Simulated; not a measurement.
Relaxing YAu

Level of theory: DFT PBEsol, scalar-relativistic, plane waves, PAW. Settings: 420 eV cutoff, 14×14×14 k-mesh, Gaussian smearing of 0.10 eV, no spin polarisation.

What was changed: relaxed at 60 GPa.

Spin–orbit coupling is left out, which can shift energies with elements as heavy as these.

Other phases may be more stable at this pressure.

Command:

```bash
dft run input.yaml --threads 1 --pin off --max-ram 2560MiB --backend cpu --events-out ev --progress --plain --runs-dir out
```

Input:

```yaml
crystal:
  lattice:
    - [3.2324313823, 0.0, 0.0]
    - [0.0, 3.2324313823, 0.0]
    - [0.0, 0.0, 3.2324313823]
  atoms:
    - { symbol: "Y", position: [0.5, 0.5, 0.5] }
    - { symbol: Au, position: [0.0, 0.0, 0.0] }
basis:
  ecutwfc: 420
kpoints:
  mp_grid: { grid: [14, 14, 14] }
hamiltonian:
  xc: pbesol
scf:
  occupations: { method: gaussian, width: 0.1 }
output:
  forces: true
  stress: true
  eigenvalues: true
relax:
  adjacent_minimum: "off"
  f_tol: 0.008
  max_steps: 50
  cell: { stress_tol: 0.08, p_target: 60.0 }
```

F is the free energy. Steps run on the plane waves of an earlier cell, but the last one, and at times one on the way, on a freshly chosen basis, so a repeated geometry can differ a little in energy. The relaxation lowers the enthalpy F + PV at the target pressure, so F itself can rise.

At step 2 F + PV rises: a step can overshoot before the optimiser corrects it.

Steps:

```tsv
step	F − F(1) (eV)	largest force component (eV/Å)	V (Å³/atom)	P (GPa)
1	0.0000	0.000	16.887	49.18
2	2.1640	0.000	14.536	104.38
3	0.3474	0.000	16.368	58.41
4	0.4110	0.000	16.282	60.08
5	0.4079	0.000	16.287	60.00
6	0.4082	0.000	16.287	60.00
```

Relaxed structure:

```
CELL_PARAMETERS angstrom
3.19365 0.00000 0.00000
0.00000 3.19365 0.00000
0.00000 0.00000 3.19365
ATOMIC_POSITIONS crystal
Y 0.50000 0.50000 0.50000
Au 0.00000 0.00000 0.00000
```

Symmetry: Pm-3m, No. 221, cubic system. The conventional cell has a = 3.194 Å, b = 3.194 Å, c = 3.194 Å, α = 90.00°, β = 90.00°, γ = 90.00°. Around Y (site symmetry m-3m) lie 8 Au at 2.77 Å. Au (site symmetry m-3m) is surrounded by 8 Y at 2.77 Å.

The run converged. The run took 15 s on 1 thread of Intel(R) Xeon(R) 6975P-C (Granite Rapids), on a shared host, peak memory 0.43 GiB.